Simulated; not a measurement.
**Two states of FeClO**

```
Fe Cl O
1.0
     3.82320    0.00000    0.00000
     0.00000   16.01495    0.00000
     0.00000    0.00000    3.33974
Fe Cl O
4 4 4
Cartesian
  0.9558 0.9263 2.5048
  0.9558 8.9338 2.5048
  2.8674 7.0812 0.8349
  2.8674 15.0886 0.8349
  0.9558 2.6427 0.8349
  0.9558 10.6502 0.8349
  2.8674 5.3648 2.5048
  2.8674 13.3722 2.5048
  0.9558 7.6206 0.8349
  0.9558 15.6280 0.8349
  2.8674 0.3869 2.5048
  2.8674 8.3944 2.5048
```

Single point with PBE, with U = 5.3 eV and J = 0.69 eV on Fe d (all-electron-ortho-atomic projectors). Cutoff 420 eV, PAW datasets, 5×2×5 Γ-centred k mesh, fermi-dirac filling (width 0.1 eV).

State A: Fe1 up, Fe2 down, Fe3 up, Fe4 down (collinear spin). State B: Fe1 up, Fe2 up, Fe3 down, Fe4 down (collinear spin).

Problem. Which state is lower, and how do they differ?

Solution. They are level within 1 meV an atom.

```tsv
state	free energy (meV/atom)	largest moment in a small sphere (μB)	net moment (μB/cell)	gap on mesh (eV)	pressure (GPa)	largest force (eV/Å)
A	0.5	3.86	0.00	1.69	1.9	0.19
B	0.0	3.86	0.00	1.70	1.8	0.19
```

Origin: a database entry at a rescaled volume. Caveats: the mesh misses a band edge that the path finds; gaps of Fe, Co and Ni magnets come out low on these datasets; an odd or shifted mesh can miss the band edges, so this level's true gap may be smaller.

Timing: of two timed runs behind this (inputs of 12 atoms), the shorter needed 1.8 min of wall time and the longer 3.6 min, on 2 threads of Intel Xeon Platinum 8259CL (Skylake/Cascade Lake). Launch command: `dft run input.yaml --threads 2 --pin off --max-ram 5120MiB --backend cpu --events-out ev --progress --plain --runs-dir out`. The hosts were shared with other jobs. The program was a development build.
